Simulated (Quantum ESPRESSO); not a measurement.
Input of a Quantum ESPRESSO 7.5 run:

pw.in

```
&CONTROL
  calculation = 'scf'
  prefix = 'pwscf'
  outdir = './tmp'
  pseudo_dir = './pseudo'
  tprnfor = .true.
  tstress = .true.
  disk_io = 'nowf'
/
&SYSTEM
  ibrav = 0
  nat = 2
  ntyp = 2
  ecutwfc = 60
  ecutrho = 440
  nbnd = 22
  occupations = 'smearing'
  smearing = 'fd'
  degauss = 0.00367493
/
&ELECTRONS
  conv_thr = 4d-10
  electron_maxstep = 120
  mixing_beta = 0.5
/
ATOMIC_SPECIES
Ru   101.0700 Ru_ONCV_PBE-1.0.oncvpsp.upf
Nb    92.9064 Nb.pbe-spn-kjpaw_psl.0.3.0.UPF
CELL_PARAMETERS angstrom
   3.0000000000    0.0000000000    0.0000000000
   0.0000000000    3.0000000000    0.0000000000
   0.0000000000    0.0000000000    3.3800000000
ATOMIC_POSITIONS crystal
Ru     0.4976110000    0.5116280000    0.5102590000
Nb    -0.0117890000   -0.0031510000   -0.0094310000
K_POINTS automatic
9 9 8 0 0 0
```

Potentials or basis: SSSP 1.3 efficiency PBE.

Command:

```console
$ OMP_NUM_THREADS=1 pw.x -in pw.in > pw.out
```

Estimate the largest force.

0.412 eV/Å.

Predict the band gap on the k mesh.

none (metal or under the smearing width).

What does it give for the pressure?

13.4 GPa.

Forces on the atoms (eV/Å):
```
Ru  -0.150 -0.232 -0.306
Nb   0.150  0.232  0.306
```

Cost: the PBE single point behind this (2 atoms in its input) took 2.9 min of wall time on one thread of Arm Neoverse V1. The host was shared with other jobs.
